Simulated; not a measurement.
# ZrSeS: the effect of screening

The system is ZrSeS.

```xyz
3
Lattice="3.7500 0.0000 0.0000 -1.8750 3.2476 0.0000 0.0000 0.0000 6.2348" Properties=species:S:1:pos:R:3 pbc="T T T"
Zr    0.0000    0.0000    0.0780
Se    1.8750    1.0825    4.6972
S     0.0000    2.1651    1.4596
```

The cell comes from a database or a generator and needn't be the stable form of this composition.

Alike in all runs:

* Program: an electronic-structure code
* Task: single point
* Functional: HSE06 form with a typed share of exact exchange
* Potentials or basis: built-in PAW
* Cutoff: 420 eV (not typed: the program's choice for these potentials)
* k mesh: 4 × 4 × 3
* Occupations: fermi-dirac, width 0.05 eV
* Spin: no spin polarisation
* Screening (1/Å): 0.6
* Share of exact exchange: 0.25

Task: One run gave: gap on the mesh 1.75 eV; pressure -0.5 GPa; largest force 0.21 eV/Å. Which screening did it use?
A. 0.3
B. 0.6
C. 0.1
D. 0.2
E. 0.15

Result: C.

```csv
screening,gap on the mesh (eV),pressure (GPa),largest force (eV/Å)
0.1,1.75,-0.5,0.21
0.15,1.59,-0.4,0.20
0.2,1.46,-0.4,0.19
0.3,1.27,-0.3,0.17
0.4,1.14,-0.1,0.14
0.6,0.97,0.2,0.08
```

Caveats: all runs use coarse meshes; odd divisions of the mesh miss points on the zone boundary, where band edges often lie, so the gap on the mesh can be too wide; the PAW data sets come from PBE, with cores solved anew for the run's functional, which leaves a small shift of forces and pressure; the thresholds are loose for stress.

A k mesh can miss the band edges.

Time and hardware: 6 timed runs behind this (inputs of 3 atoms) took 18 to 20 s of wall time each (median 19 s), on 2 threads of Intel Xeon 6975P-C (Granite Rapids). Launch command: `dft run input.yaml --threads 2 --pin off --max-ram 5632MiB --backend cpu --events-out ev --progress --plain --runs-dir out`. The hosts were shared, and the program was a development build.
